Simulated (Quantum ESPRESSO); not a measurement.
## TlBi2 under changes of volume

One of the cells (31.927 Å³/atom); the others are scaled copies at fixed shape and fractional positions:

```
Bi Tl
1.0
     5.70866    0.00000    0.00000
    -2.85433    4.94385    0.00000
     0.00000    0.00000    3.39376
Bi Tl
2 1
Direct
  0.33333 0.66667 0.50000
  0.66667 0.33333 0.50000
  0.00000 0.00000 0.00000
```

The cell is a database's computed one.

```yaml
Program: Quantum ESPRESSO 7.5
Functional: r2SCAN
Potentials_or_basis: SG15 PBE 1.2
Cutoff: 898 eV
Density_cutoff: 3592 eV
k_mesh: 3 × 3 × 4
Occupations: fermi-dirac, width 0.05 eV
Spin: no spin polarisation
```

| volume (Å³/atom) | energy over the lowest point (meV/atom) | pressure (GPa) |
| --- | --- | --- |
| 30.011 | 3.62 | 1.5 |
| 30.650 | 0.00 | 0.4 |
| 31.289 | ? | ? |
| 31.927 | 4.63 | -1.5 |
| 32.566 | 11.99 | -2.2 |
| 33.204 | 22.20 | -2.9 |
| 33.843 | 34.93 | -3.5 |

**Question.** What does the run at 31.289 Å³/atom give?

**Answer.** Energy over the lowest point 0.50 meV/atom; pressure -0.6 GPa.

Worked out: A Birch-Murnaghan fit of order 3 (a polynomial in V^(-2/3)) to the other rows has its minimum at 30.89 Å³/atom with B0 = V·E''(V) = 48 GPa and B' = 4.9 at fixed shape and positions, which overstates the stiffness. It gives 0.50 meV/atom at 31.289 Å³/atom, against the run's 0.50, and -dE/dV = -0.6 GPa, against -0.6.

Energies are extrapolated to zero smearing.

Caveats: all runs use coarse meshes; the potentials were made for another functional, which shifts forces and pressure.

Run times: 7 timed runs behind this (r2SCAN single point; inputs of 3 atoms) took 68 to 78 s of wall time each (median 76 s), on 2 MPI ranks of Arm Neoverse V2. Launch command: `OMP_NUM_THREADS=1 mpirun -n 2 pw.x -nk 2 -in pw.in > pw.out`. The hosts were shared with other jobs, which can slow a run.
